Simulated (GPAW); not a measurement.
# Hf (P6_3/mmc) in GPAW: relaxation of cell and atoms with r2SCAN

Aim: the relaxation of cell and atoms of Hf with r2SCAN.

Program: GPAW 26.7.0. These are calculated values, not measurements. Logs are shortened: lines on timing, memory, paths and dates and some standing lists are left out, and cuts for length are marked. The log counts tension as positive stress, the text compression.

### 1 Starting point

The structure is hexagonal, space group P6_3/mmc (No. 194). The conventional cell has a = 3.197 Å, b = 3.197 Å, c = 5.058 Å, α = 90.00°, β = 90.00°, γ = 120.00°. Hf (site symmetry -6m2) has 12 Hf at 3.13 to 3.20 Å as nearest neighbours.

### 2 Relaxation of cell and atoms, r2SCAN

Contents of run.py:

```python
from ase.filters import FrechetCellFilter
from ase.io import read, write
from ase.optimize import FIRE
from gpaw import GPAW, PW

atoms = read('POSCAR')

calc = GPAW(mode=PW(600),
            xc='MGGA_X_R2SCAN+MGGA_C_R2SCAN',
            kpts={'size': (7, 7, 4), 'gamma': True},
            occupations={'name': 'fermi-dirac', 'width': 0.05},
            nbands=24,
            convergence={'density': 1e-06, 'energy': 1e-06, 'eigenstates': 1e-10},
            maxiter=150,
            txt='gpaw.txt')
atoms.calc = calc
opt = FIRE(FrechetCellFilter(atoms), trajectory='relax.traj', logfile='-')
done = opt.run(fmax=0.02, steps=100)
calc.write('gs.gpw')
write('result.traj', atoms)
print('Converged:', done)
print('Cell:', atoms.cell.cellpar().round(4))
print('Volume:', round(atoms.get_volume(), 4))
print(atoms.get_scaled_positions().round(5))
```

Contents of POSCAR:

```
Hf
1.0
    3.1967000000      0.0000000000      0.0000000000
   -1.5983500000      2.7684234083      0.0000000000
    0.0000000000      0.0000000000      5.0578000000
Hf
2
Direct
    0.6666666667      0.3333333333      0.7500000000
    0.3333333333      0.6666666667      0.2500000000
```

Potentials or basis: GPAW PAW data sets (gpaw-data 1.2.1), pw.

Started as:

```sh
$ OMP_NUM_THREADS=1 python run.py
```

gpaw.txt:

```text
__  _  _
 | _ |_)|_||  |
 |__||  | ||/\| - 26.7.0

Input parameters:
  mode=PW(ecut=600.0),
  convergence={'density': 1e-06, 'energy': 1e-06, 'eigenstates': 1e-10},
  kpts=MonkhorstPack(size=(7, 7, 4), gamma=True),
  maxiter=150,
  nbands=24,
  occupations=Occupations(name='fermi-dirac', width=0.05),
  xc=XC(name='MGGA_X_R2SCAN+MGGA_C_R2SCAN')

Diagonalizing LCAO Hamiltonian
Converting LCAO to pw mode

           Hf

        Hf

Atoms  # Å, Bohr magnetons
|   | symbol |         x |        y |        z |    initial magnetic moments |
|---|--------|-----------|----------|----------|-----------------------------|
| 0 |     Hf |  1.598350 | 0.922808 | 3.793350 | ( 0.0000,  0.0000,  0.0000) |
| 1 |     Hf | -0.000000 | 1.845616 | 1.264450 | ( 0.0000,  0.0000,  0.0000) |

Unit cell  # Å
| periodic |         x |        y |        z |  lengths |     angles |
|----------|-----------|----------|----------|----------|------------|
|      yes |  3.196700 | 0.000000 | 0.000000 | 3.196700 |  90.000000 |
|      yes | -1.598350 | 2.768423 | 0.000000 | 3.196700 |  90.000000 |
|      yes |  0.000000 | 0.000000 | 5.057800 | 5.057800 | 120.000000 |

Number of symmetries: 12
Symmetry operations  # r_c * U_cc + t_c -> r_c
|    | kind |            matrix            |
|----|------|------------------------------|
|  0 |  σ   |  1, 1, 0,  0,-1, 0,  0, 0, 1 |
|  1 |  S6  |  1, 1, 0, -1, 0, 0,  0, 0,-1 |
|  2 |  E   |  1, 0, 0,  0, 1, 0,  0, 0, 1 |
|  3 |  C2  |  1, 0, 0, -1,-1, 0,  0, 0,-1 |
|  4 |  C2  |  0, 1, 0,  1, 0, 0,  0, 0,-1 |
|  5 |  C3  |  0, 1, 0, -1,-1, 0,  0, 0, 1 |
|  6 |  S6  |  0,-1, 0,  1, 1, 0,  0, 0,-1 |
|  7 |  σ   |  0,-1, 0, -1, 0, 0,  0, 0, 1 |
[... 151 lines left out ...]
|          2 |       -22.404 |     2.000 |
|          3 |       -21.657 |     2.000 |
|          4 |       -21.657 |     2.000 |
|          5 |       -21.530 |     2.000 |
|          6 |       -21.529 |     2.000 |
|          7 |       -21.519 |     2.000 |
[... 8 lines left out ...]
|         16 |        12.797 |     0.000 |
|         17 |        12.797 |     0.000 |
|        ... |               |           |
|         23 |        25.260 |     0.000 |

No gap
No difference between direct/indirect transitions

Stress tensor  # eV/Ang^3
|         x |         y |         z |
|-----------|-----------|-----------|
| -0.000528 | -0.000000 |  0.000000 |
| -0.000000 | -0.000528 |  0.000000 |
|  0.000000 |  0.000000 | -0.006719 |

Forces  # eV/Ang
|        x |        y |        z |
|----------|----------|----------|
| -0.00000 |  0.00000 | -0.00000 |  # Hf   0
|  0.00000 | -0.00000 |  0.00000 |  # Hf   1

Interpolating wave functions to new cell

           Hf

        Hf

Atoms  # Å, Bohr magnetons
|   | symbol |         x |        y |        z |    initial magnetic moments |
|---|--------|-----------|----------|----------|-----------------------------|
| 0 |     Hf |  1.598444 | 0.922862 | 3.796203 | ( 0.0000,  0.0000,  0.0000) |
| 1 |     Hf | -0.000000 | 1.845725 | 1.265401 | ( 0.0000,  0.0000,  0.0000) |
[... 174 lines left out ...]
|          2 |       -22.414 |     2.000 |
|          3 |       -21.669 |     2.000 |
|          4 |       -21.669 |     2.000 |
|          5 |       -21.543 |     2.000 |
|          6 |       -21.543 |     2.000 |
|          7 |       -21.533 |     2.000 |
[... 8 lines left out ...]
|         16 |        12.790 |     0.000 |
|         17 |        12.791 |     0.000 |
|        ... |               |           |
|         23 |        25.236 |     0.000 |

No gap
No difference between direct/indirect transitions

Stress tensor  # eV/Ang^3
|         x |         y |         z |
|-----------|-----------|-----------|
| -0.000119 | -0.000000 |  0.000000 |
| -0.000000 | -0.000119 | -0.000000 |
|  0.000000 | -0.000000 | -0.005552 |

Forces  # eV/Ang
|        x |        y |        z |
|----------|----------|----------|
| -0.00000 | -0.00000 |  0.00001 |  # Hf   0
|  0.00000 |  0.00000 | -0.00001 |  # Hf   1

Interpolating wave functions to new cell

           Hf

        Hf

Atoms  # Å, Bohr magnetons
|   | symbol |         x |        y |        z |    initial magnetic moments |
|---|--------|-----------|----------|----------|-----------------------------|
| 0 |     Hf |  1.598553 | 0.922925 | 3.801424 | ( 0.0000,  0.0000,  0.0000) |
| 1 |     Hf | -0.000000 | 1.845850 | 1.267141 | ( 0.0000,  0.0000,  0.0000) |
[... 174 lines left out ...]
|          2 |       -22.432 |     2.000 |
|          3 |       -21.690 |     2.000 |
|          4 |       -21.690 |     2.000 |
|          5 |       -21.565 |     2.000 |
|          6 |       -21.565 |     2.000 |
|          7 |       -21.557 |     2.000 |
[... 8 lines left out ...]
|         16 |        12.780 |     0.000 |
|         17 |        12.780 |     0.000 |
|        ... |               |           |
|         23 |        25.195 |     0.000 |

No gap
No difference between direct/indirect transitions

Stress tensor  # eV/Ang^3
|         x |        y |         z |
|-----------|----------|-----------|
|  0.000558 | 0.000000 |  0.000000 |
| -0.000000 | 0.000558 |  0.000000 |
|  0.000000 | 0.000000 | -0.003457 |

Forces  # eV/Ang
|        x |        y |        z |
|----------|----------|----------|
|  0.00000 |  0.00000 | -0.00004 |  # Hf   0
| -0.00000 | -0.00000 |  0.00004 |  # Hf   1

Interpolating wave functions to new cell

           Hf

        Hf

Atoms  # Å, Bohr magnetons
|   | symbol |         x |        y |        z |    initial magnetic moments |
|---|--------|-----------|----------|----------|-----------------------------|
| 0 |     Hf |  1.598517 | 0.922904 | 3.808115 | ( 0.0000,  0.0000,  0.0000) |
| 1 |     Hf | -0.000000 | 1.845808 | 1.269372 | ( 0.0000,  0.0000,  0.0000) |
[... 175 lines left out ...]
|          2 |       -22.451 |     2.000 |
|          3 |       -21.714 |     2.000 |
|          4 |       -21.714 |     2.000 |
|          5 |       -21.591 |     2.000 |
|          6 |       -21.591 |     2.000 |
|          7 |       -21.585 |     2.000 |
[... 8 lines left out ...]
|         16 |        12.770 |     0.000 |
|         17 |        12.770 |     0.000 |
|        ... |               |           |
|         23 |        25.146 |     0.000 |

No gap
No difference between direct/indirect transitions

Stress tensor  # eV/Ang^3
|        x |        y |         z |
|----------|----------|-----------|
| 0.001232 | 0.000000 |  0.000000 |
| 0.000000 | 0.001232 |  0.000000 |
| 0.000000 | 0.000000 | -0.000876 |

Forces  # eV/Ang
|        x |       y |        z |
|----------|---------|----------|
| -0.00000 | 0.00000 | -0.00001 |  # Hf   0
|  0.00000 | 0.00000 |  0.00001 |  # Hf   1

Interpolating wave functions to new cell

           Hf

        Hf

Atoms  # Å, Bohr magnetons
|   | symbol |         x |        y |        z |    initial magnetic moments |
|---|--------|-----------|----------|----------|-----------------------------|
| 0 |     Hf |  1.598085 | 0.922655 | 3.814824 | ( 0.0000,  0.0000,  0.0000) |
| 1 |     Hf | -0.000000 | 1.845309 | 1.271609 | ( 0.0000,  0.0000,  0.0000) |

Unit cell  # Å
| periodic |         x |         y |         z |  lengths |     angles |
|----------|-----------|-----------|-----------|----------|------------|
|      yes |  3.196170 | -0.000000 | -0.000000 | 3.196170 |  90.000000 |
|      yes | -1.598085 |  2.767964 | -0.000000 | 3.196170 |  90.000000 |
|      yes |  0.000000 |  0.000000 |  5.086434 | 5.086434 | 120.000000 |
[... 187 lines left out ...]
No gap
No difference between direct/indirect transitions

Stress tensor  # eV/Ang^3
|        x |        y |        z |
|----------|----------|----------|
| 0.001487 | 0.000000 | 0.000000 |
| 0.000000 | 0.001487 | 0.000000 |
| 0.000000 | 0.000000 | 0.001496 |

Forces  # eV/Ang
|       x |       y |        z |
|---------|---------|----------|
| 0.00000 | 0.00000 | -0.00000 |  # Hf   0
| 0.00000 | 0.00000 |  0.00000 |  # Hf   1

Interpolating wave functions to new cell

           Hf

        Hf

Atoms  # Å, Bohr magnetons
|   | symbol |         x |        y |        z |    initial magnetic moments |
|---|--------|-----------|----------|----------|-----------------------------|
| 0 |     Hf |  1.598018 | 0.922616 | 3.814663 | ( 0.0000,  0.0000,  0.0000) |
| 1 |     Hf | -0.000000 | 1.845232 | 1.271556 | ( 0.0000,  0.0000,  0.0000) |

Unit cell  # Å
| periodic |         x |         y |         z |  lengths |     angles |
|----------|-----------|-----------|-----------|----------|------------|
|      yes |  3.196036 | -0.000000 | -0.000000 | 3.196036 |  90.000000 |
|      yes | -1.598018 |  2.767849 | -0.000000 | 3.196036 |  90.000000 |
|      yes |  0.000000 |  0.000000 |  5.086219 | 5.086219 | 120.000000 |
[... 186 lines left out ...]
No gap
No difference between direct/indirect transitions

Stress tensor  # eV/Ang^3
|        x |        y |        z |
|----------|----------|----------|
| 0.001400 | 0.000000 | 0.000000 |
| 0.000000 | 0.001400 | 0.000000 |
| 0.000000 | 0.000000 | 0.001401 |

Forces  # eV/Ang
|       x |       y |        z |
|---------|---------|----------|
| 0.00000 | 0.00000 |  0.00001 |  # Hf   0
| 0.00000 | 0.00000 | -0.00001 |  # Hf   1

Interpolating wave functions to new cell

           Hf

        Hf

Atoms  # Å, Bohr magnetons
|   | symbol |         x |        y |        z |    initial magnetic moments |
|---|--------|-----------|----------|----------|-----------------------------|
| 0 |     Hf |  1.597888 | 0.922541 | 3.814353 | ( 0.0000,  0.0000,  0.0000) |
| 1 |     Hf | -0.000000 | 1.845083 | 1.271452 | ( 0.0000,  0.0000,  0.0000) |

Unit cell  # Å
| periodic |         x |         y |         z |  lengths |     angles |
|----------|-----------|-----------|-----------|----------|------------|
|      yes |  3.195777 | -0.000000 | -0.000000 | 3.195777 |  90.000000 |
|      yes | -1.597888 |  2.767624 | -0.000000 | 3.195777 |  90.000000 |
|      yes |  0.000000 |  0.000000 |  5.085805 | 5.085805 | 120.000000 |
[... 186 lines left out ...]
No gap
No difference between direct/indirect transitions

Stress tensor  # eV/Ang^3
|        x |        y |        z |
|----------|----------|----------|
| 0.001231 | 0.000000 | 0.000000 |
| 0.000000 | 0.001231 | 0.000000 |
| 0.000000 | 0.000000 | 0.001216 |

Forces  # eV/Ang
|       x |        y |        z |
|---------|----------|----------|
| 0.00000 | -0.00000 |  0.00001 |  # Hf   0
| 0.00000 |  0.00000 | -0.00001 |  # Hf   1

Interpolating wave functions to new cell

           Hf

        Hf

Atoms  # Å, Bohr magnetons
|   | symbol |         x |        y |        z |    initial magnetic moments |
|---|--------|-----------|----------|----------|-----------------------------|
| 0 |     Hf |  1.597703 | 0.922434 | 3.813912 | ( 0.0000,  0.0000,  0.0000) |
| 1 |     Hf | -0.000000 | 1.844869 | 1.271305 | ( 0.0000,  0.0000,  0.0000) |

Unit cell  # Å
| periodic |         x |         y |         z |  lengths |     angles |
|----------|-----------|-----------|-----------|----------|------------|
|      yes |  3.195407 | -0.000000 | -0.000000 | 3.195407 |  90.000000 |
|      yes | -1.597703 |  2.767303 | -0.000000 | 3.195407 |  90.000000 |
|      yes |  0.000000 |  0.000000 |  5.085217 | 5.085217 | 120.000000 |
[... 409 lines left out ...]
Stress tensor  # eV/Ang^3
|        x |        y |        z |
|----------|----------|----------|
| 0.000691 | 0.000000 | 0.000000 |
| 0.000000 | 0.000691 | 0.000000 |
| 0.000000 | 0.000000 | 0.000628 |

Forces  # eV/Ang
|        x |        y |        z |
|----------|----------|----------|
|  0.00000 |  0.00000 |  0.00000 |  # Hf   0
| -0.00000 | -0.00000 | -0.00000 |  # Hf   1

# Writing to gs.gpw (mode='')
```

Wall time 9.3 min (1 thread of Arm Neoverse V2, shared host); peak memory 1 GiB.

Results:

* Free energy: -40.7587 eV
* Relaxed volume: 22.47 Å³/atom
* Relaxed cell: a = 3.195 Å, b = 3.195 Å, c = 5.084 Å, α = 90.00°, β = 90.00°, γ = 120.00°
* Space group after relaxing (to 0.05 Å): P6_3/mmc (No. 194)
* Energy gained by relaxing: 0.5 meV/atom
* Ionic steps: 9
* Pressure after relaxing: -0.1 GPa
* Band gap on the k mesh: none (metal or under the smearing width)

Step by step:
```csv
step,energy change (eV),largest force (eV/Å),pressure (GPa),volume (Å³)
1,0.0000,0.0000,0.42,44.76
2,-0.0002,0.0000,0.31,44.80
3,-0.0006,0.0000,0.13,44.87
4,-0.0008,0.0000,-0.08,44.94
5,-0.0009,0.0000,-0.24,45.00
6,-0.0009,0.0000,-0.22,44.99
7,-0.0009,0.0000,-0.20,44.98
8,-0.0010,0.0000,-0.16,44.97
9,-0.0010,0.0000,-0.11,44.95
```

Final structure:
```
Hf
1.0
     3.19495    0.00000    0.00000
    -1.59747    2.76691    0.00000
     0.00000    0.00000    5.08449
Hf
2
Direct
  0.66667 0.33333 0.75000
  0.33333 0.66667 0.25000
```

Levels at points of the mesh, in eV from the Fermi level:
```
           k point  band 10  band 11  band 12  band 13  band 14  band 15
(0.00, 0.00, 0.00)    -3.88     0.30     1.26     1.26     1.49     2.11
(0.00, 0.00, 0.50)    -5.71     0.06     0.06     1.18     1.18     1.18
```

Caveat: the real-space grid changes only in steps as the cell moves; the PAW data sets were made with another functional, which shifts forces and pressure a little. Zero-point motion and thermal expansion aren't in these numbers.
